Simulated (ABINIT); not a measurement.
Set up this calculation in ABINIT 10.8.3 (patched build), as the native input.

| Property | Result |
| --- | --- |
| Task | band structure |
| Functional | PBE |
| Potentials or basis | JTH PAW PBE v2.0 sp |
| Cutoff | 408 eV |
| k mesh | 8 × 8 × 8 |
| Occupations | fermi-dirac, width 0.05 eV |
| Spin | spin-orbit coupling, no magnetisation |
| Fine-grid cutoff | 816.342 eV |
| Exchange and correlation inside the PAW spheres | full angular mesh (pawxcdev 0, this build's default; the released program takes 1) |

Crystal: InTe.

```
Te In
1.0
     0.00000    3.08000    3.08000
     3.08000    0.00000    3.08000
     3.08000    3.08000    0.00000
Te In
1 1
Direct
  0.50000 0.50000 0.50000
  0.00000 0.00000 0.00000
```

One way to write it, as run:

run.abi

```
# Datasets: ground state, then fixed potential
ndtset 2

# Pseudopotentials
pp_dirpath "./"
pseudos "Te.GGA_PBE-JTH.xml, In.GGA_PBE-JTH_sp.xml"

# Structure
acell 8.231227049 8.231227049 8.231227049
rprim
     0.0000000000     0.7071067812     0.7071067812
     0.7071067812     0.0000000000     0.7071067812
     0.7071067812     0.7071067812     0.0000000000
ntypat 2
znucl 52 49
natom 2
typat 1 2
xred
     0.5000000000     0.5000000000     0.5000000000
     0.0000000000     0.0000000000     0.0000000000

# Plane-wave basis
ecut 15.0
pawecutdg 30.0

# Exchange and correlation
ixc 11

# Bands and occupations
occopt 3
tsmear 0.05 eV

# Spin
nspinor 2
nspden 1
pawspnorb 1

# SCF cycle
nstep 100

# Output
iomode 3
prtwf 0
prteig 0
prtebands 0
enunit 1
prtden1 1

# Dataset 1
kptopt1 4
ngkpt1 8 8 8
nshiftk1 1
shiftk1 0.0 0.0 0.0
nband1 18
tolvrs1 1.0e-9

# Dataset 2: bands along G-X-W-K-G-L-U-W-L-K
iscf2 -2
getden2 1
nband2 30
nbdbuf2 8
tolwfr2 1.0e-11
kptopt2 -9
ndivsm2 5
prteig2 1
kptbounds2
     0.0000000000     0.0000000000     0.0000000000
     0.5000000000     0.0000000000     0.5000000000
     0.5000000000     0.2500000000     0.7500000000
     0.3750000000     0.3750000000     0.7500000000
     0.0000000000     0.0000000000     0.0000000000
     0.5000000000     0.5000000000     0.5000000000
     0.6250000000     0.2500000000     0.6250000000
     0.5000000000     0.2500000000     0.7500000000
     0.5000000000     0.5000000000     0.5000000000
     0.3750000000     0.3750000000     0.7500000000
```

Potentials or basis: JTH PAW PBE v2.0 sp.

Launch:

```console
$ abinit run.abi > log 2>&1
```

Results of the run:

- Band gap on the k mesh: none (metal or under the smearing width)
- Valence electrons inside the program's atomic spheres: Te 3.12; In 1.98

Caveat: this set keeps more shells in the core, which shifts pressures and gaps.

It took 2.1 min on 1 thread of Arm Neoverse V1, with other jobs on the host, peak memory 0.18 GiB.
